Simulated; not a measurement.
**WS2 with a defect (N on a W site): a single-point run**

Aim: the field gradients at the nuclei of WS2 with a defect (N on a W site), from a sound single-point run.

The COD entry's cell or inner coordinates are ideal or old and differ from later refinements, so a difference from it is no clean test against experiment.

Program: an electronic-structure code. Level of theory: DFT, PBE, plane-wave PAW, default files, scalar-relativistic. These are calculated values, not measurements.

### Step 1. The system as given

It takes space group P-6m2 (No. 187, hexagonal). Conventional cell: a = 9.540 Å, b = 9.540 Å, c = 12.500 Å, α = 90.00°, β = 90.00°, γ = 120.00°. N (site symmetry -6m2) is surrounded by 6 S at 2.41 Å. W (site symmetry m) is surrounded by 6 S at 2.41 Å. W (site symmetry -6m2) is surrounded by 6 S at 2.41 Å. W (site symmetry mm2) is surrounded by 6 S at 2.41 Å. S (site symmetry 3m) is surrounded by 3 W at 2.41 Å. Only part of the 14 independent sites is listed.

The input asks for a charge of +1 e on the cell.

Structure file:

```
N W S
1.0
     9.54000    0.00000    0.00000
    -4.77000    8.26188    0.00000
     0.00000    0.00000   12.50000
N W S
1 17 36
Direct
  0.11111 0.22222 0.25000
  0.11111 0.55556 0.25000
  0.11111 0.88889 0.25000
  0.44444 0.22222 0.25000
  0.44444 0.55556 0.25000
  0.44444 0.88889 0.25000
  0.77778 0.22222 0.25000
  0.77778 0.55556 0.25000
  0.77778 0.88889 0.25000
  0.22222 0.11111 0.75000
  0.22222 0.44444 0.75000
  0.22222 0.77778 0.75000
  0.55556 0.11111 0.75000
  0.55556 0.44444 0.75000
  0.55556 0.77778 0.75000
  0.88889 0.11111 0.75000
  0.88889 0.44444 0.75000
  0.88889 0.77778 0.75000
  0.11111 0.22222 0.62500
  0.11111 0.55556 0.62500
  0.11111 0.88889 0.62500
  0.44444 0.22222 0.62500
  0.44444 0.55556 0.62500
  0.44444 0.88889 0.62500
  0.77778 0.22222 0.62500
  0.77778 0.55556 0.62500
  0.77778 0.88889 0.62500
  0.22222 0.11111 0.12500
  0.22222 0.44444 0.12500
  0.22222 0.77778 0.12500
  0.55556 0.11111 0.12500
  0.55556 0.44444 0.12500
  0.55556 0.77778 0.12500
  0.88889 0.11111 0.12500
  0.88889 0.44444 0.12500
  0.88889 0.77778 0.12500
  0.11111 0.22222 0.87500
  0.11111 0.55556 0.87500
  0.11111 0.88889 0.87500
  0.44444 0.22222 0.87500
  0.44444 0.55556 0.87500
  0.44444 0.88889 0.87500
  0.77778 0.22222 0.87500
  0.77778 0.55556 0.87500
  0.77778 0.88889 0.87500
  0.22222 0.11111 0.37500
  0.22222 0.44444 0.37500
  0.22222 0.77778 0.37500
  0.55556 0.11111 0.37500
  0.55556 0.44444 0.37500
  0.55556 0.77778 0.37500
  0.88889 0.11111 0.37500
  0.88889 0.44444 0.37500
  0.88889 0.77778 0.37500
```

### Step 2. The calculation

Contents of input.yaml:

```yaml
crystal:
  lattice:
    - [9.54, 0.0, 0.0]
    - [-4.77, 8.261882352, 0.0]
    - [0.0, 0.0, 12.5]
  atoms:
    - { symbol: "N", position: [0.1111111111, 0.2222222222, 0.25] }
    - { symbol: W, position: [0.1111111111, 0.5555555556, 0.25] }
    - { symbol: W, position: [0.1111111111, 0.8888888889, 0.25] }
    - { symbol: W, position: [0.4444444444, 0.2222222222, 0.25] }
    - { symbol: W, position: [0.4444444444, 0.5555555556, 0.25] }
    - { symbol: W, position: [0.4444444444, 0.8888888889, 0.25] }
    - { symbol: W, position: [0.7777777778, 0.2222222222, 0.25] }
    - { symbol: W, position: [0.7777777778, 0.5555555556, 0.25] }
    - { symbol: W, position: [0.7777777778, 0.8888888889, 0.25] }
    - { symbol: W, position: [0.2222222222, 0.1111111111, 0.75] }
    - { symbol: W, position: [0.2222222222, 0.4444444444, 0.75] }
    - { symbol: W, position: [0.2222222222, 0.7777777778, 0.75] }
    - { symbol: W, position: [0.5555555556, 0.1111111111, 0.75] }
    - { symbol: W, position: [0.5555555556, 0.4444444444, 0.75] }
    - { symbol: W, position: [0.5555555556, 0.7777777778, 0.75] }
    - { symbol: W, position: [0.8888888889, 0.1111111111, 0.75] }
    - { symbol: W, position: [0.8888888889, 0.4444444444, 0.75] }
    - { symbol: W, position: [0.8888888889, 0.7777777778, 0.75] }
    - { symbol: S, position: [0.1111111111, 0.2222222222, 0.625] }
    - { symbol: S, position: [0.1111111111, 0.5555555556, 0.625] }
    - { symbol: S, position: [0.1111111111, 0.8888888889, 0.625] }
    - { symbol: S, position: [0.4444444444, 0.2222222222, 0.625] }
    - { symbol: S, position: [0.4444444444, 0.5555555556, 0.625] }
    - { symbol: S, position: [0.4444444444, 0.8888888889, 0.625] }
    - { symbol: S, position: [0.7777777778, 0.2222222222, 0.625] }
    - { symbol: S, position: [0.7777777778, 0.5555555556, 0.625] }
    - { symbol: S, position: [0.7777777778, 0.8888888889, 0.625] }
    - { symbol: S, position: [0.2222222222, 0.1111111111, 0.125] }
    - { symbol: S, position: [0.2222222222, 0.4444444444, 0.125] }
    - { symbol: S, position: [0.2222222222, 0.7777777778, 0.125] }
    - { symbol: S, position: [0.5555555556, 0.1111111111, 0.125] }
    - { symbol: S, position: [0.5555555556, 0.4444444444, 0.125] }
    - { symbol: S, position: [0.5555555556, 0.7777777778, 0.125] }
    - { symbol: S, position: [0.8888888889, 0.1111111111, 0.125] }
    - { symbol: S, position: [0.8888888889, 0.4444444444, 0.125] }
    - { symbol: S, position: [0.8888888889, 0.7777777778, 0.125] }
    - { symbol: S, position: [0.1111111111, 0.2222222222, 0.875] }
    - { symbol: S, position: [0.1111111111, 0.5555555556, 0.875] }
    - { symbol: S, position: [0.1111111111, 0.8888888889, 0.875] }
    - { symbol: S, position: [0.4444444444, 0.2222222222, 0.875] }
    - { symbol: S, position: [0.4444444444, 0.5555555556, 0.875] }
    - { symbol: S, position: [0.4444444444, 0.8888888889, 0.875] }
    - { symbol: S, position: [0.7777777778, 0.2222222222, 0.875] }
    - { symbol: S, position: [0.7777777778, 0.5555555556, 0.875] }
    - { symbol: S, position: [0.7777777778, 0.8888888889, 0.875] }
    - { symbol: S, position: [0.2222222222, 0.1111111111, 0.375] }
    - { symbol: S, position: [0.2222222222, 0.4444444444, 0.375] }
    - { symbol: S, position: [0.2222222222, 0.7777777778, 0.375] }
    - { symbol: S, position: [0.5555555556, 0.1111111111, 0.375] }
    - { symbol: S, position: [0.5555555556, 0.4444444444, 0.375] }
    - { symbol: S, position: [0.5555555556, 0.7777777778, 0.375] }
    - { symbol: S, position: [0.8888888889, 0.1111111111, 0.375] }
    - { symbol: S, position: [0.8888888889, 0.4444444444, 0.375] }
    - { symbol: S, position: [0.8888888889, 0.7777777778, 0.375] }
total_charge: 1
kpoints:
  mp_grid: { grid: [3, 3, 2] }
scf:
  occupations: { method: fermi_dirac, width: 0.01 }
  max_iter: 80
hamiltonian:
  xc: pbe
  pseudopotentials: { kind: paw }
output:
  forces: true
  stress: true
  populations: true
  efg:
    quadrupole_moments_barn: { "N": 0.02044, S: -0.0694 }
    contact_densities: true
basis:
  ecutrho_ratio: 2
```

On the command line:

```console
$ dft run input.yaml --threads 4 --pin off --max-ram 8192MiB --backend cpu --events-out ev --progress --plain --runs-dir out
```

**Question.** How will this run end, and is anything wrong with its input?

This run ends as converged, with warnings (cutoff below recommended, gradients without spin orbit). Its log warns: «basis.ecutrho_ratio = 2 (ecutrho = 840 eV) is below the records' recommended 1680 eV»

Look at the input: basis.ecutrho_ratio is 2. What could go wrong: density grid too coarse. It still converged here, which does not make the setting sound.

Run again and compare: delete basis.ecutrho_ratio (the default then holds).

Time and hardware: of two timed runs behind this (inputs of 54 atoms), the shorter took 2.1 min of wall time and the longer 2.3 min, on 4 threads of Arm Neoverse V1. The hosts were shared, and the program was a development build.
